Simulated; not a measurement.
**TiAl₃: a faulty run and its cure**

Intended: TiAl₃, r2SCAN, plane waves and PAW. The input:

```yaml
crystal:
  lattice:
    - [2.839677, 0.0, 0.0]
    - [0.0, 4.681264, 0.0]
    - [0.0, 0.0, 4.900742]
  atoms:
    - { symbol: Ti, position: [0.0, 0.5, 0.165916] }
    - { symbol: Al, position: [0.5, 0.5, 0.667271] }
    - { symbol: Al, position: [0.5, 0.0, 0.330912] }
    - { symbol: Al, position: [0.0, 0.0, 0.8359] }
basis:
  ecutwfc: 500
kpoints:
  mp_grid: { grid: [14, 10, 10] }
hamiltonian:
  xc: r2scan
scf:
  occupations: { method: fixed }
output:
  forces: true
  stress: true
  eigenvalues: true
```

Command:

```bash
dft run input.yaml --threads 1 --pin off --max-ram 2560MiB --backend cpu --events-out ev --progress --plain --runs-dir out
```

Output, shortened:

```text
Error: inconsistent input (scf.occupations.method, magnetization): a σ = 0 step fill (method: fixed, or a smearing width below the step floor) cannot realise an odd electron count (21) without a locked total moment — the per-k integer fill puts the same N_el/2 bands in each spin channel …
```

Question: Why did this happen?

Answer: The fault is fixed occupations on a metal. Without a lock, fixed occupations put as many bands into one spin channel as into the other, which a net moment or an odd electron count rules out, and in a metal no fixed count holds at every k-point. The cure is a smearing.

The change to the input:

```diff
 scf:
-  occupations: { method: fixed }
+  occupations: { method: gaussian, width: 0.1 }
```

The mended run converges, with a pressure of -2.17 GPa, a largest force of 0.040 eV/Å, no gap.

Time of the mended run: 2 min on 1 thread of Intel(R) Xeon(R) Processor @ 2.50GHz (Skylake/Cascade Lake) (shared host), peak memory 0.76 GiB.

This form isn't the usual stable structure of the compound.